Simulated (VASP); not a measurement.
A run of VASP 6.6.1 is set up as follows.

File POSCAR:

```
ScAg
1.0
    3.4120000000      0.0000000000      0.0000000000
    0.0000000000      3.4120000000      0.0000000000
    0.0000000000      0.0000000000      3.4120000000
Ag Sc
1 1
Direct
    0.0000000000      0.0000000000      0.0000000000
    0.5000000000      0.5000000000      0.5000000000
```

File INCAR.step1:

```
SYSTEM = ScAg
  ALGO = Normal
  EDIFF = 1E-8
  EDIFFG = -0.002
  ENCUT = 600
  GGA = PE
  IBRION = 2
  ISIF = 3
  ISMEAR = 1
  IVDW = 263
  LASPH = .True.
  LCHARG = .False.
  LREAL = .False.
  LWAVE = .False.
  NELM = 80
  NSW = 40
  PREC = Accurate
  SIGMA = 0.1
```

Contents of INCAR.step2:

```
SYSTEM = ScAg
  ALGO = Normal
  EDIFF = 1E-8
  ENCUT = 600
  GGA = PE
  IBRION = 6
  ISIF = 3
  ISMEAR = 1
  IVDW = 263
  LASPH = .True.
  LCHARG = .False.
  LREAL = .False.
  LWAVE = .False.
  NELM = 80
  NFREE = 2
  NSW = 1
  POTIM = 0.015
  PREC = Accurate
  SIGMA = 0.1
```

File KPOINTS:

```
k-points
0
Gamma
  6 6 6
  0 0 0
```

Potentials or basis: VASP PAW PBE potentials, release 64 (Ag, Sc_sv).

Command:

```bash
$ cat potpaw_PBE.64/Ag/POTCAR potpaw_PBE.64/Sc_sv/POTCAR > POTCAR
$ cp INCAR.step1 INCAR
$ mpirun -np 1 vasp_std > vasp.out
$ cp CONTCAR POSCAR
$ cp INCAR.step2 INCAR
$ mpirun -np 1 vasp_std > vasp.out
```

Problem. Predict the Hirshfeld charges.

Solution. Ag -0.13; Sc +0.13 e.

Problem. Predict the elastic constants C11, C12, C44.

Solution. 98, 93, 54 GPa.

Problem. What does it give for the space group after relaxing (to 0.05 Å)?

Solution. Pm-3m (No. 221).

The path:
```csv
step,energy change (eV),largest force (eV/Å),pressure (GPa),volume (Å³)
1,0.0000,0.0000,-2.90,39.72
2,-0.0080,0.0000,1.93,37.69
3,-0.0123,0.0000,0.04,38.42
4,-0.0123,0.0000,-0.02,38.44
5,-0.0123,0.0000,-0.02,38.44
6,-0.0123,0.0000,-0.02,38.44
7,-0.0123,0.0000,-0.02,38.44
8,-0.0123,0.0000,-0.02,38.44
9,-0.0123,0.0000,-0.02,38.44
10,-0.0123,0.0000,-0.02,38.44
11,-0.0123,0.0000,-0.02,38.44
12,-0.0123,0.0000,-0.02,38.44
13,-0.0123,0.0000,-0.02,38.44
14,-0.0123,0.0000,-0.02,38.44
15,-0.0123,0.0000,-0.02,38.44
16,-0.0123,0.0000,-0.01,38.44
```

Timing: the VASP run behind this (2 atoms in its input) took 22 min of wall time on one MPI rank of Intel Xeon Platinum 8488C (Sapphire Rapids). The host was shared with other jobs.
